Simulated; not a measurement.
The system is Gd2CCl.

```
Gd Cl C
1.0
     1.84853    1.06725    6.85772
    -1.84853    1.06725    6.85772
     0.00000   -2.13450    6.85772
Gd Cl C
2 1 1
Direct
  0.22949 0.22949 0.22949
  0.77051 0.77051 0.77051
  0.00000 0.00000 0.00000
  0.50000 0.50000 0.50000
```

The cell comes from a database or a generator and needn't be the stable form of this composition.

Base run:

```yaml
Program: an electronic-structure code
Functional: PBE
Potentials_or_basis: built-in PAW
Cutoff: "420 eV (not typed: the program's choice for these potentials)"
k_mesh: 8 × 8 × 8
Occupations: fermi-dirac, width 0.05 eV
Spin: collinear spin, random start
Starting_moments: "[2.08, 4.32, 0.0, 0.0] μB"
```

Its results: band gap on the k mesh none (metal or under the smearing width); pressure 0.5 GPa; largest force 0.217 eV/Å.

Question: The run is repeated on the same cell with these changes: spin from collinear spin, random start to no spin polarisation. What comes out?

Answer: Band gap on the k mesh none (metal or under the smearing width); pressure -0.4 GPa; largest force 0.149 eV/Å.

Caveats: without U or exact exchange the f levels are misplaced, which can close gaps and shift moments and volumes; spin-orbit coupling is left out, which moves the levels of the heavy elements (some runs); an odd number of electrons without spin polarisation forces a metal (some runs); a magnetic or distorted state may lie lower (some runs).

Of two timed runs behind this (PBE single point; inputs of 4 atoms), the shorter took 9.7 s of wall time and the longer 78 s, on 2 threads of Arm Neoverse V1. Launch command: `dft run input.yaml --threads 2 --pin off --max-ram 5632MiB --backend cpu --events-out ev --progress --plain --runs-dir out`. The hosts were shared, so the times are rough. The program was a development build.
